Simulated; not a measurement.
**Mg3P2O8: ²⁵Mg nuclear quadrupole resonance**

Cell: a Materials Project structure (computed, not necessarily an observed phase).

Space group P2_1/c (No. 14); a = 5.0798, b = 8.1909, c = 8.8338 Å, β = 121.00°.

```
site  Wyckoff  site symmetry       x       y       z
 Mg1       4e              1  0.4880  0.8566  0.3912
 Mg5       2b             -1  0.5000  0.5000  0.5000
   P       4e              1  0.8368  0.8048  0.8007
 O11       4e              1  0.6929  0.5753  0.1448
 O15       4e              1  0.6827  0.8646  0.2388
 O19       4e              1  0.1828  0.6991  0.3764
 O21       4e              1  0.7604  0.8552  0.9410
```

One atom of each set is listed.

Computed with an electronic-structure code: DFT, r2SCAN, plane waves and PAW, scalar-relativistic, 500 eV cutoff, Γ-centred 5×3×3 k-points, Fermi–Dirac smearing 0.02 eV.

²⁵Mg: I = 5/2, Q = 199.4 mb (year-2017 value). Static lattice, zero field.

Sites with a gradient: Mg1 (4 atoms; 5 O at 1.96–2.12 Å); Mg5 (2 atoms; 6 O at 2.03–2.15 Å).

Task: The simulated spectrum has lines at 1.00, 1.16, 1.49, 2.15 MHz. Sort them into the sets that belong together, and say which site each set most likely comes from.

Result: For I = 5/2 and η = 0 the lines are 3|C_Q|/20 and twice that; η pulls their ratio below 2. Mg1: 1.16, 2.15 MHz (|C_Q| = 7.26 MHz, η = 0.25). Mg5: 1.00, 1.49 MHz (|C_Q| = 5.21 MHz, η = 0.55).

The sites follow from the calculation. Like point charges on the first shell alone (each adding as 1/d³) would give the same order.

A run of the calculation behind this (26 atoms in its input) took 50 s of wall time on one thread of Intel Xeon 6975P-C (Granite Rapids). Launch command: `dft run input.yaml --threads 1 --pin off --max-ram 2560MiB --backend cpu --events-out ev --progress --plain --runs-dir out`. The host was shared, and the program was a development build.
